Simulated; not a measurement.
# ZrSnTe: single point with PBEsol

Crystal: ZrSnTe.

```
Te Sn Zr
1.0
     4.09708    0.00000    0.00000
     0.00000    4.09708    0.00000
     0.00000    0.00000    8.78584
Te Sn Zr
2 2 2
Direct
  0.01265 0.49312 0.38018
  0.50386 0.00055 0.62183
  0.50044 0.50355 0.99915
  0.01160 0.00437 0.00256
  0.98965 0.49528 0.73161
  0.49753 0.01294 0.26907
```

The cell comes from a database or a generator and needn't be the stable form of this composition.

The cell isn't the ideal one: atoms moved at random, drawn with an rms of 0.05 Å.

```json
{
  "Program": "unnamed code",
  "Task": "single point",
  "Functional": "PBEsol",
  "Potentials or basis": "all-electron LAPW, scalar-relativistic",
  "Cutoff": "243 eV (chosen from the basis error)",
  "Basis error allowed": "0.001 eV/atom",
  "k mesh": "7 × 7 × 3",
  "Occupations": "fermi-dirac, width 0.05 eV",
  "Spin": "no spin polarisation"
}
```

- Pressure: -3.1 GPa
- Largest force: 0.633 eV/Å
- Band gap on the k mesh: none (metal or under the smearing width)
- Loewdin charges: Te -0.08, -0.09; Sn -0.15, -0.16; Zr +0.36 e

Forces on the atoms (eV/Å):
```
Te  -0.288  0.323  0.187
Te  -0.128 -0.109 -0.225
Sn   0.198  0.088  0.036
Sn  -0.389 -0.090 -0.086
Zr   0.292  0.141  0.506
Zr   0.316 -0.354 -0.418
```

Stress tensor (GPa, compression positive):
```
-2.85 -0.10  0.00
-0.10 -2.94 -0.12
 0.00 -0.12 -3.52
```

Levels at points of the mesh, in eV from the Fermi level:
| k point | band 72 | band 73 | band 74 | band 75 | band 76 | band 77 |
| --- | --- | --- | --- | --- | --- | --- |
| (0.00, 0.00, 0.00) | -1.23 | -1.17 | -0.45 | -0.14 | 0.22 | 0.52 |

It took 120 s on 4 threads of Arm Neoverse V2, on a shared host, peak memory 1.6 GiB.

Spin-orbit coupling is left out, which matters for the levels of Te.
